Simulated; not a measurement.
**SrSn2As2: competing structures**

Method: DFT PBE, scalar-relativistic, plane waves, PAW. Settings: cutoff 420 eV, Γ-centred meshes no coarser than 0.19 Å⁻¹ for metals and 0.3 Å⁻¹ for insulators (2π included), Gaussian smearing.

All energies are static (0 K, no zero-point motion). The comparison covers the computed candidates alone. The k mesh leaves about 4 meV/atom of noise in metals. No run is spin-polarised.

```
#                                started from       space group  atoms  V (Å³/atom)  ΔE (meV/atom)  gap on mesh (eV)
1                               database cell    R-3m (No. 166)      5         28.7              0              0.12
2  sites of a reported Mn2ZnAs2 cell, changed   P-3m1 (No. 164)      5         29.8            182              0.00
3                               ThCr2Si2 type  I4/mmm (No. 139)      5         27.9            185              0.00
```

The lowest structure: Space group R-3m (No. 166), trigonal, a = 4.274 Å, c = 27.248 Å. Sr has 6 As at 3.17 Å; around Sn lie 3 As at 2.82 Å and 3 Sn at 3.42 Å; As has 3 Sn at 2.82 Å and 3 Sr at 3.17 Å. Its energy against the elements is -0.555 eV/atom. The zero of energy is the lowest elemental structures computed at the same level; no fitted shifts are applied.

Space group R-3m:H (No. 166). a = 4.274 Å, b = 4.274 Å, c = 27.248 Å, α = 90.00°, β = 90.00°, γ = 120.00°
```tsv
atom	site	symmetry	x	y	z
Sr	3a	-3m	0.0000	0.0000	0.0000
Sn	6c	3m	0.0000	0.0000	0.2100
As	6c	3m	0.3333	0.6667	0.2605
```

The second: Space group P-3m1 (No. 164), trigonal, a = 5.121 Å, c = 6.565 Å. Around Sr lie 6 As at 3.39 Å and 6 Sn at 3.64 Å; Sn has 1 As at 2.78 Å and 3 As at 2.99 Å; As is coordinated by 1 Sn at 2.78 Å and 3 Sn at 2.99 Å (next Sr at 3.39 Å).

Timing: 11 of the runs behind this needed 2.9 s to 13 min of wall time each (median 16 s), on 1 to 4 threads of various Arm Neoverse and Intel Xeon processors (where recorded). Launch command of the longest: `dft run input.yaml --threads 1 --pin off --max-ram 2560MiB --backend cpu --events-out ev --progress --plain --runs-dir out`. Some hosts were shared, and the program was a development build.
